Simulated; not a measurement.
## MoPt2, one cell by several methods

```
CELL_PARAMETERS angstrom
-1.37875 1.98207 4.15648
1.37875 -1.98207 4.15648
1.37875 1.98207 -4.15648
ATOMIC_POSITIONS crystal
Mo 0.00000 0.00000 0.00000
Pt 0.66334 0.66334 0.00000
Pt 0.33666 0.33666 0.00000
```

Atoms are numbered in the order listed.

The cell is the one relaxed in the Materials Project (mp-952), not relaxed further here; entries there can be hypothetical.

Spin–orbit coupling is left out, though it moves levels of the heavy atoms by tenths of an eV or more.

Methods: DFT, PBE, PAW with the program's default frozen-core files, scalar-relativistic; DFT, PBE, all-electron PAW with datasets made for the crystal, scalar-relativistic.

For PAW: a Γ-centred 16×16×16 k mesh, Fermi–Dirac smearing of 0.08 eV, cutoff 420 eV, no spin polarisation. The crystal-made all-electron datasets (AE datasets) take a cutoff of 280 eV at this cell. The runs share mesh, smearing and spin set-up. Plane-wave (PAW) pressures include the program's estimate of the Pulay term.

Stress and pressure are positive in compression.

Spin–orbit coupling is left out, which moves gradients at and beside heavy atoms by some per cent and at worst by a factor of two.

In a metal, gradients converge slowly with the k mesh: the values move by tens of per cent from one mesh to another, at times in sign, so only the comparison on one mesh counts.

Levels count from the Fermi level.

| quantity | PAW | AE datasets |
| --- | --- | --- |
| pressure (GPa) | 4.58 | 4.57 |
| stress xx (GPa) | 5.15 | 5.14 |
| stress yy (GPa) | 4.12 | 4.12 |
| stress zz (GPa) | 4.47 | 4.45 |
| force on Pt2, z (eV/Å) | 0.013 | 0.014 |
| highest filled level at Σ0 (eV) | -0.502 | -0.504 |
| lowest empty level at Σ0 (eV) | 0.380 | 0.381 |
| highest filled level at Γ (eV) | -0.836 | -0.834 |
| lowest empty level at Γ (eV) | 1.006 | 1.008 |
| highest filled level at U0 (eV) | -0.968 | -0.967 |
| lowest empty level at U0 (eV) | 0.560 | 0.561 |
| field gradient Vzz at Mo1 (10²¹ V/m²) | 2.41 | 2.47 |
| field gradient Vzz at Pt2 (10²¹ V/m²) | -2.17 | -2.09 |

PAW's pressure differs from the AE datasets value by about 0.01 GPa or less.

Timing: of two timed runs behind this (inputs of 3 atoms), the shorter took 60 s of wall time and the longer 2.9 min, on one thread (processor not recorded). The program was a development build.
